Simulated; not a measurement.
## AgI, one cell by several methods

```yaml
crystal:
  lattice:
    - [0.00000, 3.03350, 3.03350]
    - [3.03350, 0.00000, 3.03350]
    - [3.03350, 3.03350, 0.00000]
  atoms:
    - { symbol: Ag, position: [0.00000, 0.00000, 0.00000] }
    - { symbol: I, position: [0.50000, 0.50000, 0.50000] }
```

Atom numbers follow the list: Ag1, I2.

The conventional cell has a = 6.067 Å, b = 6.067 Å, c = 6.067 Å, α = 90.00°, β = 90.00°, γ = 90.00°. Ag (atom 1) is surrounded by 6 I at 3.03 Å. I (atom 2) has 6 Ag at 3.03 Å as nearest neighbours.

The cell is COD entry 1509386, as deposited and not checked against the literature; nothing was relaxed.

No spin–orbit coupling, which matters for the heavy atoms here.

Levels of theory: DFT, PBEsol, PAW with the program's default frozen-core files, scalar-relativistic; DFT, PBEsol, all-electron LAPW, scalar-relativistic.

For PAW: a Γ-centred 8×8×8 k mesh, Fermi–Dirac smearing of 0.02 eV, cutoff 420 eV, no spin polarisation; the PAW files were made with PBE, and the program remakes their frozen cores for this functional. LAPW targets a basis error of 0.25 meV/atom. The runs share mesh, smearing and spin set-up. Plane-wave (PAW) pressures include the program's estimate of the Pulay term.

Stress and pressure are positive in compression.

Levels count from the top of the valence band.

```json
{"quantity": "pressure (GPa)", "PAW": "-1.71", "LAPW": "-1.70"}
{"quantity": "band gap (eV)", "PAW": "0.496", "LAPW": "0.497"}
{"quantity": "highest filled level at X (eV)", "PAW": "-2.579", "LAPW": "-2.578"}
{"quantity": "lowest empty level at X (eV)", "PAW": "0.496", "LAPW": "0.497"}
{"quantity": "highest filled level at U (eV)", "PAW": "-1.374", "LAPW": "-1.375"}
{"quantity": "lowest empty level at U (eV)", "PAW": "1.969", "LAPW": "1.969"}
```

PAW's pressure differs from the LAPW value by about 0.01 GPa or less.

Time and hardware: of two timed runs behind this (inputs of 2 atoms), the shorter needed 3.6 s of wall time and the longer 9.2 s, on one thread of Intel Xeon Platinum 8488C (Sapphire Rapids). Launch command: `dft run input.yaml --threads 1 --pin off --max-ram 2048MiB --backend cpu --events-out ev --progress --plain --runs-dir out`. The hosts were shared, and the program was a development build.
